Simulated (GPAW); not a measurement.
TiSi, 2 atoms in the cell. The typed cell holds 2 atoms: a = 3.799 Å, b = 2.800 Å, c = 2.800 Å, α = 80.36°, β = 90.00°, γ = 90.00°. The cell comes from a database or a generator and needn't be the stable form of this composition. The cell isn't the ideal one: atoms moved at random, drawn with an rms of 0.05 Å.

| Quantity | Value |
| --- | --- |
| Program | GPAW 26.7.0 |
| Task | single point |
| Functional | PBE |
| Potentials or basis | GPAW PAW data sets (gpaw-data 1.2.1) |
| Cutoff | 600 eV |
| Basis | pw |
| k mesh | 7 × 10 × 10 |
| Occupations | fermi-dirac, width 0.05 eV |
| Spin | no spin polarisation |
| Maxiter | 150 |

Potentials or basis: GPAW PAW data sets (gpaw-data 1.2.1), pw.

The run is started by

```sh
$ OMP_NUM_THREADS=1 python run.py
```

Hardware: 1 thread of Arm Neoverse V2, on a shared host.

Q: How long does it take, and how much memory?

A: Run time: 74 s on 1 thread of Arm Neoverse V2, with other jobs on the host, peak memory 0.31 GiB. Counts: scf iterations 10, plane waves 1005, bands 18, k points 352.
